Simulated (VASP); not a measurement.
A run of VASP 6.6.1:

The input INCAR:

```
SYSTEM = MgSn
ALGO = Normal
EDIFF = 1E-7
ENCUT = 520
GGA = PS
ISIF = 2
ISMEAR = 0
LASPH = .True.
LCHARG = .True.
LELF = .True.
LREAL = .False.
LVHAR = .True.
LWAVE = .False.
NBANDS = 15
NELM = 100
PREC = Accurate
SIGMA = 0.1
```

KPOINTS

```
k-points
0
Gamma
  12 12 8
  0 0 0
```

POSCAR

```
MgSn
1.0
    3.1676961403      0.0000000000      0.0000000000
    0.0000000000      3.1676961403      0.0000000000
    0.0000000000      0.0000000000      4.4007270507
Mg Sn
1 1
Direct
    0.0000000000      0.0000000000      0.0070945095
    0.5000000000      0.5000000000      0.4929054905
```

Potentials or basis: VASP PAW PBE potentials, release 64 (Mg, Sn_d).

Launch:

```bash
$ cat potpaw_PBE.64/Mg/POTCAR potpaw_PBE.64/Sn_d/POTCAR > POTCAR
$ mpirun -np 1 vasp_std > vasp.out
```

Hardware: 1 thread of Intel(R) Xeon(R) Platinum 8488C (Sapphire Rapids), on a shared host.

Estimate the wall time of this run.

Run time: 46 s on 1 thread of Intel(R) Xeon(R) Platinum 8488C (Sapphire Rapids), on a shared host, peak memory 0.23 GiB. Counts: scf iterations 12, k points 140.
